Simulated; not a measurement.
Input for the program (plane-wave DFT, PAW):

```yaml
crystal:
  lattice:
    - [-2.166, 2.166, 3.32]
    - [2.166, -2.166, 3.32]
    - [2.166, 2.166, -3.32]
  atoms:
    - { symbol: B, position: [0.75, 0.25, 0.5] }
    - { symbol: P, position: [0.0, 0.0, 0.0] }
    - { symbol: O, position: [0.391, 0.269, 0.398] }
    - { symbol: O, position: [0.731, 0.129, 0.122] }
    - { symbol: O, position: [0.871, 0.993, 0.602] }
    - { symbol: O, position: [0.007, 0.609, 0.878] }
basis:
  ecutwfc: 420
kpoints:
  mp_grid: { grid: [6, 6, 6] }
hamiltonian:
  xc: lda
scf:
  occupations: { method: gaussian, width: 0.1 }
output:
  forces: true
  stress: true
  eigenvalues: true
relax:
  adjacent_minimum: "off"
  f_tol: 0.05
  max_steps: 80
  cell: { stress_tol: 0.5 }
```

Launched with
```bash
dft run input.yaml --threads 2 --pin off --max-ram 5120MiB --backend cpu --events-out ev --progress --plain --runs-dir out
```

All numbers below come from an electronic-structure code, DFT LDA, scalar-relativistic, plane waves, PAW.

Abridged output:

```
Pseudopotentials: kind: paw
Pseudopotential: B, paw, valence charge 3, recommended cutoff 420 eV (normal)
Pseudopotential: P, paw, valence charge 5, recommended cutoff 420 eV (normal)
Pseudopotential: O, paw, valence charge 6, recommended cutoff 420 eV (normal)
Functional definition: SPW92
Crystal: 6 atoms, lattice volume = 62.304 Å³
Basis set: ecut = 420 eV, 1227 PW (Γ)
Bands: 22, of which v1, the nominal top of the filled ones, is band 16 counted from 1 (15 counted from 0)
Symmetry: 4 space group operations
Space group: I-4 (ITA 82), of the structure as read, at distance tolerance 4.0e-5 Å
k-points: 36 of 216 (time reversal used)
Initial density: superposition of atomic densities (neutral atoms: chi_scale 0, normalization atom), corrected by the library's trained network
Initial wavefunctions: pseudopotential atomic-orbital guess
Functional: x = slater, c = lda
SCF iter   1: F=—  HF=-3101.024596 eV  |F-HF|=—  |Δ(HF+E_count)|=         —  Δρ=1.28e-2  dr2=8.23e-2  ethr=1.77e-3  ⟨swp⟩=6.6  Hψ=4909  notcnv=0
SCF iter   2: F=—  HF=-3101.003000 eV  |F-HF|=—  |Δ(HF+E_count)|=   2.16e-2  Δρ=5.40e-3  dr2=7.82e-3  ethr=2.57e-4  ⟨swp⟩=2.0  Hψ=1643  notcnv=0  defer=58
SCF iter   3: F=—  HF=-3101.000357 eV  |F-HF|=—  |Δ(HF+E_count)|=   2.64e-3  Δρ=1.76e-3  dr2=7.44e-4  ethr=2.44e-5  ⟨swp⟩=2.0  Hψ=1216  notcnv=0  defer=58
SCF iter   4: F=—  HF=-3101.000161 eV  |F-HF|=—  |Δ(HF+E_count)|=   1.97e-4  Δρ=3.30e-4  dr2=1.11e-4  ethr=2.33e-6  ⟨swp⟩=2.8  Hψ=1331  notcnv=0  defer=58
SCF iter   5: F=—  HF=-3101.000122 eV  |F-HF|=—  |Δ(HF+E_count)|=   3.91e-5  Δρ=8.94e-5  dr2=2.77e-6  ethr=3.47e-7  ⟨swp⟩=2.0  Hψ=1155  notcnv=0  defer=58
SCF iter   6: F=—  HF=-3101.000120 eV  |F-HF|=—  |Δ(HF+E_count)|=   1.07e-6  Δρ=2.11e-5  dr2=7.71e-8  ethr=3.13e-10  ⟨swp⟩=11.0  Hψ=4897  notcnv=0
SCF iter   7: F=-3101.000120 eV  HF=-3101.000120 eV  |F-HF|=4.08e-9  |Δ(HF+E_count)|=   5.67e-9  Δρ=3.44e-6  dr2=5.15e-9  ethr=2.41e-10  ⟨swp⟩=3.1  Hψ=2959  notcnv=0
SCF 1 converged in 7 iterations: F = -3101.000120 eV  dr2 = 5.15e-9
relax step   1: F+E_penalty+E_count = -3101.00012046 eV  Δ(F+E_penalty+E_count) = +0.000e0 eV  max|allowed force component| = 9.979e-1 eV/Å  Δτ_max = 0.0000 Å  P = -1.178 GPa  Ω = 62.304 Å³  (7 SCF iters, dr2 threshold 1.00e-7 eV, accepted)
Crystal: 6 atoms, lattice volume = 62.287 Å³
Basis set: ecut = 420 eV, 1235 PW (Γ)
Initial density: handed on by an earlier stage of this run
Initial wavefunctions: those handed on with the density
SCF iter   1: F=—  HF=-3101.042907 eV  |F-HF|=—  |Δ(HF+E_count)|=         —  Δρ=3.59e-3  dr2=8.36e-3  ethr=2.49e-5  ⟨swp⟩=1.8  Hψ=4495  notcnv=0
SCF iter   2: F=—  HF=-3101.039916 eV  |F-HF|=—  |Δ(HF+E_count)|=   2.99e-3  Δρ=1.24e-3  dr2=5.83e-4  ethr=2.49e-5  ⟨swp⟩=2.0  Hψ=1313  notcnv=0
SCF iter   3: F=—  HF=-3101.039762 eV  |F-HF|=—  |Δ(HF+E_count)|=   1.54e-4  Δρ=6.64e-4  dr2=5.29e-5  ethr=1.82e-6  ⟨swp⟩=2.1  Hψ=1255  notcnv=0
SCF iter   4: F=—  HF=-3101.039758 eV  |F-HF|=—  |Δ(HF+E_count)|=   4.32e-6  Δρ=2.26e-4  dr2=1.21e-5  ethr=1.65e-7  ⟨swp⟩=2.0  Hψ=1310  notcnv=0
SCF iter   5: F=-3101.039755 eV  HF=-3101.039755 eV  |F-HF|=5.09e-9  |Δ(HF+E_count)|=   2.71e-6  Δρ=4.17e-5  dr2=1.81e-7  ethr=1.87e-9  ⟨swp⟩=6.7  Hψ=4380  notcnv=0
SCF 2 converged in 5 iterations: F = -3101.039755 eV  dr2 = 1.81e-7
relax step   2: F+E_penalty+E_count = -3101.03975500 eV  Δ(F+E_penalty+E_count) = -3.963e-2 eV  max|allowed force component| = 5.343e-1 eV/Å  Δτ_max = 0.0108 Å  P = -1.133 GPa  Ω = 62.287 Å³  energy of the carried Pulay correction = +1.141e-4 eV  (5 SCF iters, dr2 threshold 6.00e-7 eV, accepted)
Crystal: 6 atoms, lattice volume = 61.892 Å³
SCF iter   1: F=—  HF=-3101.061181 eV  |F-HF|=—  |Δ(HF+E_count)|=         —  Δρ=3.94e-3  dr2=8.44e-3  ethr=2.51e-5  ⟨swp⟩=2.3  Hψ=4684  notcnv=0
SCF iter   2: F=—  HF=-3101.058045 eV  |F-HF|=—  |Δ(HF+E_count)|=   3.14e-3  Δρ=1.37e-3  dr2=4.94e-4  ethr=2.51e-5  ⟨swp⟩=2.0  Hψ=1294  notcnv=0
SCF iter   3: F=—  HF=-3101.057921 eV  |F-HF|=—  |Δ(HF+E_count)|=   1.24e-4  Δρ=6.95e-4  dr2=5.95e-5  ethr=1.54e-6  ⟨swp⟩=2.2  Hψ=1283  notcnv=0
SCF iter   4: F=—  HF=-3101.057915 eV  |F-HF|=—  |Δ(HF+E_count)|=   6.36e-6  Δρ=2.11e-4  dr2=1.17e-5  ethr=1.86e-7  ⟨swp⟩=2.6  Hψ=1384  notcnv=0
SCF iter   5: F=-3101.057912 eV  HF=-3101.057912 eV  |F-HF|=1.09e-8  |Δ(HF+E_count)|=   2.62e-6  Δρ=4.81e-5  dr2=2.31e-7  ethr=1.87e-9  ⟨swp⟩=6.6  Hψ=4383  notcnv=0
SCF 3 converged in 5 iterations: F = -3101.057912 eV  dr2 = 2.31e-7
relax step   3: F+E_penalty+E_count = -3101.05791239 eV  Δ(F+E_penalty+E_count) = -1.816e-2 eV  max|allowed force component| = 9.210e-2 eV/Å  Δτ_max = 0.0128 Å  P = +0.197 GPa  Ω = 61.892 Å³  energy of the carried Pulay correction = +2.732e-3 eV  (5 SCF iters, dr2 threshold 6.00e-7 eV, accepted)
Crystal: 6 atoms, lattice volume = 61.877 Å³
SCF iter   1: F=—  HF=-3101.059062 eV  |F-HF|=—  |Δ(HF+E_count)|=         —  Δρ=5.72e-4  dr2=1.14e-4  ethr=3.18e-7  ⟨swp⟩=3.3  Hψ=4886  notcnv=0
SCF iter   2: F=—  HF=-3101.059016 eV  |F-HF|=—  |Δ(HF+E_count)|=   4.53e-5  Δρ=2.23e-4  dr2=8.79e-6  ethr=3.18e-7  ⟨swp⟩=2.4  Hψ=1248  notcnv=0
SCF iter   3: F=—  HF=-3101.059014 eV  |F-HF|=—  |Δ(HF+E_count)|=   1.83e-6  Δρ=7.61e-5  dr2=9.76e-7  ethr=2.75e-8  ⟨swp⟩=2.0  Hψ=1224  notcnv=0
SCF iter   4: F=-3101.059014 eV  HF=-3101.059014 eV  |F-HF|=5.37e-8  |Δ(HF+E_count)|=   1.35e-7  Δρ=2.90e-5  dr2=1.33e-7  ethr=1.66e-9  ⟨swp⟩=8.9  Hψ=3971  notcnv=0
SCF 4 converged in 4 iterations: F = -3101.059014 eV  dr2 = 1.33e-7
relax step   4: F+E_penalty+E_count = -3101.05901420 eV  Δ(F+E_penalty+E_count) = -1.102e-3 eV  max|allowed force component| = 7.342e-2 eV/Å  Δτ_max = 0.0028 Å  P = +0.064 GPa  Ω = 61.877 Å³  energy of the carried Pulay correction = +2.832e-3 eV  (4 SCF iters, dr2 threshold 5.30e-7 eV, accepted)
Crystal: 6 atoms, lattice volume = 61.695 Å³
SCF iter   1: F=—  HF=-3101.061769 eV  |F-HF|=—  |Δ(HF+E_count)|=         —  Δρ=1.43e-3  dr2=7.56e-4  ethr=2.05e-6  ⟨swp⟩=3.2  Hψ=5443  notcnv=0
SCF iter   2: F=—  HF=-3101.061493 eV  |F-HF|=—  |Δ(HF+E_count)|=   2.76e-4  Δρ=6.01e-4  dr2=7.27e-5  ethr=2.05e-6  ⟨swp⟩=2.3  Hψ=1229  notcnv=0
SCF iter   3: F=—  HF=-3101.061478 eV  |F-HF|=—  |Δ(HF+E_count)|=   1.58e-5  Δρ=2.00e-4  dr2=1.14e-5  ethr=2.27e-7  ⟨swp⟩=2.1  Hψ=1257  notcnv=0
SCF iter   4: F=—  HF=-3101.061475 eV  |F-HF|=—  |Δ(HF+E_count)|=   2.26e-6  Δρ=7.37e-5  dr2=8.36e-7  ethr=3.55e-8  ⟨swp⟩=2.1  Hψ=1339  notcnv=0
SCF iter   5: F=-3101.061475 eV  HF=-3101.061475 eV  |F-HF|=3.87e-8  |Δ(HF+E_count)|=   4.00e-8  Δρ=1.74e-5  dr2=7.15e-8  ethr=1.05e-9  ⟨swp⟩=7.8  Hψ=3786  notcnv=0
SCF 5 converged in 5 iterations: F = -3101.061475 eV  dr2 = 7.15e-8
relax step   5: F+E_penalty+E_count = -3101.06147530 eV  Δ(F+E_penalty+E_count) = -2.461e-3 eV  max|allowed force component| = 1.011e-2 eV/Å  Δτ_max = 0.0066 Å  P = +0.090 GPa  Ω = 61.695 Å³  energy of the carried Pulay correction = +4.046e-3 eV  (5 SCF iters, dr2 threshold 3.37e-7 eV, accepted)
Initial wavefunctions: pseudopotential atomic-orbital guess (no wavefunctions were taken with the density)
SCF iter   1: F=—  HF=-3101.057546 eV  |F-HF|=—  |Δ(HF+E_count)|=         —  Δρ=1.13e-4  dr2=1.04e-6  ethr=1.26e-6  ⟨swp⟩=3.4  Hψ=7140  notcnv=0
SCF iter   2: F=—  HF=-3101.057546 eV  |F-HF|=—  |Δ(HF+E_count)|=   4.76e-7  Δρ=5.23e-5  dr2=2.86e-7  ethr=3.26e-9  ⟨swp⟩=2.4  Hψ=1312  notcnv=0
SCF iter   3: F=—  HF=-3101.057546 eV  |F-HF|=—  |Δ(HF+E_count)|=   5.66e-8  Δρ=1.88e-5  dr2=1.01e-7  ethr=8.95e-10  ⟨swp⟩=2.0  Hψ=1257  notcnv=0
SCF iter   4: F=-3101.057546 eV  HF=-3101.057546 eV  |F-HF|=2.59e-11  |Δ(HF+E_count)|=   2.96e-8  Δρ=1.62e-6  dr2=4.54e-10  ethr=1.87e-11  ⟨swp⟩=6.3  Hψ=4150  notcnv=0
SCF 6 converged in 4 iterations: F = -3101.057546 eV  dr2 = 4.54e-10
SCF converged after 4 iterations
Free energy (F): -3101.057546 eV
Harris-Foulkes:  -3101.057546 eV  (|F-HF|=2.59e-11)
Internal energy: -3101.057546 eV  (E = F + TS)
E sigma→0 (E₀):  -3101.057546 eV
Fermi energy:    6.509387 eV
--- Per-component energies (eV) ---
  E_band       = -145.149313
  E_kinetic    = 838.308697
  E_local      = -1969.920664  (includes V_loc(G=0)·N_el)
  E_nonlocal   = 244.550271
  E_hartree    = 689.728909
  E_xc         = -384.555611
  E_vxc        = -473.820769  (∫ρ·V_xc dr)
  E_paw        = -1205.498262  (= ΣΔE_a)
  E_vpaw       = -163.734972  (= ΣTr[D̂ρ^β])
  E_aug_tail   = 0.010416  (compensation charges beyond the density's cutoff)
  E_ewald      = -1314.232172
  E_core_change = 0.550872  (= ΣΔE_core)
  E_smearing   =  0.000000  (= −TS)
--- Forces (eV/Å), atoms counted from 1 ---
  atom   1  B      0.00000000     0.00000000     0.00000000
  atom   2  P      0.00000000     0.00000000     0.00000000
  atom   3  O      0.00979635     0.00025347     0.00446497
  atom   4  O      0.00025347    -0.00979635    -0.00446497
  atom   5  O     -0.00979635    -0.00025347     0.00446497
  atom   6  O     -0.00025347     0.00979635    -0.00446497
--- Stress (GPa, compression-positive) ---
       -0.002916       0.000000       0.000000
        0.000000      -0.002916       0.000000
        0.000000       0.000000      -0.026086
  P = ⅓ Tr σ = -0.0106 GPa (-0.106 kbar)
--- Band table (eV; the first three rows and the last of 36) ---
  k-point 0: bands = ["-18.2706", "-14.7814", "-14.7814", "-14.5618", "-8.0455", "-4.3745", "-4.3745", "-3.7082", "-0.5856", "0.4355", "1.1335", "1.5624", "1.5624", "1.7044", "2.5390", "2.5390", "10.2293", "11.1655", "13.5608", "13.5608", "14.9195", "16.7029"]
  k-point 1: bands = ["-18.1010", "-15.0871", "-14.8151", "-14.6135", "-7.7034", "-4.6435", "-4.1365", "-3.4505", "-0.7566", "0.6059", "0.9792", "1.2502", "1.4874", "1.6544", "2.5394", "2.6012", "10.9188", "11.5587", "13.2323", "13.5142", "14.7387", "16.1219"]
  k-point 2: bands = ["-17.6401", "-15.7791", "-14.8735", "-14.7346", "-6.8830", "-5.1711", "-3.5840", "-3.1076", "-0.9933", "0.1265", "0.6208", "0.7927", "1.5134", "2.1392", "2.5126", "2.7108", "12.0786", "12.3042", "12.7262", "13.7585", "14.5956", "15.7156"]
  k-point 35: bands = ["-17.2585", "-16.2643", "-14.9003", "-14.9003", "-5.5596", "-5.2037", "-3.3695", "-3.3695", "-0.3701", "0.0601", "0.4154", "0.4154", "0.6483", "0.7682", "2.7885", "2.7885", "12.2996", "12.2996", "12.6720", "12.8978", "15.5448", "16.6911"]
--- Relaxed structure (5 steps of the walk, 5 accepted, 1 SCFs on fresh bases) ---
  F+E_penalty+E_count = -3101.05754561 eV   max|allowed force component| = 9.796e-3 eV/Å   (the final SCF, on the basis selected at the relaxed cell)
  cell:  # Å, volume = 61.6953 Å³
    - [-2.15821046, 2.15821046, 3.31134371]
    - [2.15821046, -2.15821046, 3.31134371]
    - [2.15821046, 2.15821046, -3.31134371]
  atoms:
    - { symbol: B, position: [0.75, 0.25000000, 0.49999999] }
    - { symbol: P, position: [0.0, 0.0, 0.0] }
    - { symbol: O, position: [0.38674580, 0.26807725, 0.40079821] }
    - { symbol: O, position: [0.73192274, 0.13272096, 0.11866854] }
    - { symbol: O, position: [0.86727903, 0.98594758, 0.59920178] }
    - { symbol: O, position: [0.01405241, 0.61325419, 0.88133145] }
```

The relaxation met its thresholds.

Time: 21 s on 2 threads of Arm Neoverse V1, with other jobs on the host, peak memory 0.36 GiB.

The k mesh is coarse.